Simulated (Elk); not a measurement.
**ZnCu: a single-point run**

The task is a single-point run on ZnCu.

Program: Elk 11.2.3 (patched build). Level of theory: DFT, LDA (Perdew-Wang), all-electron APW+lo, Dirac cores, scalar-relativistic bands; ground state. These are calculated values, not measurements.

**1. The starting structure**

Symmetry: Pm-3m, No. 221, cubic system. Conventional cell: a = 2.945 Å, b = 2.945 Å, c = 2.945 Å, α = 90.00°, β = 90.00°, γ = 90.00°. Zn (site symmetry m-3m) is surrounded by 8 Cu at 2.55 Å. Around Cu (site symmetry m-3m) lie 8 Zn at 2.55 Å.

Coordinates:

```cif
data_structure
_symmetry_space_group_name_H-M 'P 1'
_symmetry_Int_Tables_number 1
_cell_length_a 2.9450
_cell_length_b 2.9450
_cell_length_c 2.9450
_cell_angle_alpha 90.000
_cell_angle_beta 90.000
_cell_angle_gamma 90.000
_cell_volume 25.54
loop_
_atom_site_label
_atom_site_type_symbol
_atom_site_fract_x
_atom_site_fract_y
_atom_site_fract_z
_atom_site_occupancy
Zn1 Zn 0.50000 0.50000 0.50000 1
Cu1 Cu 0.00000 0.00000 0.00000 1
```

**2. Running it**

File elk.in:

```
tasks
  0

xctype
  3

rgkmax
  7.5

gmaxvr
  14.0

lmaxapw
  9

lmaxo
  7

lmaxi
  2

nrmtscf
  1.5

lradstp
  4

nempty
  5

epspot
  1e-06

epsengy
  0.0001

maxscl
  60

swidth
  0.001

ecutwfc
  40.0

sppath
  './'

avec
  5.56524343702 0.00000000000 0.00000000000
  0.00000000000 5.56524343702 0.00000000000
  0.00000000000 0.00000000000 5.56524343702

atoms
  2
  'Zn.in'
  1
  0.500000000000 0.500000000000 0.500000000000   0.000 0.000 0.000
  'Cu.in'
  1
  0.000000000000 0.000000000000 0.000000000000   0.000 0.000 0.000

ngridk
  10 10 10
```

Started as:

```console
$ OMP_NUM_THREADS=1 elk
```

**Question.** How will this run end, and is anything wrong with its input?

The run ended at the input check. The line that matters: «Error(readinput): invalid block name : ecutwfc  »

The input holds a keyword that this program doesn't have at that place; such names come from other codes or other sections.

The usual advice: take the foreign keyword out.
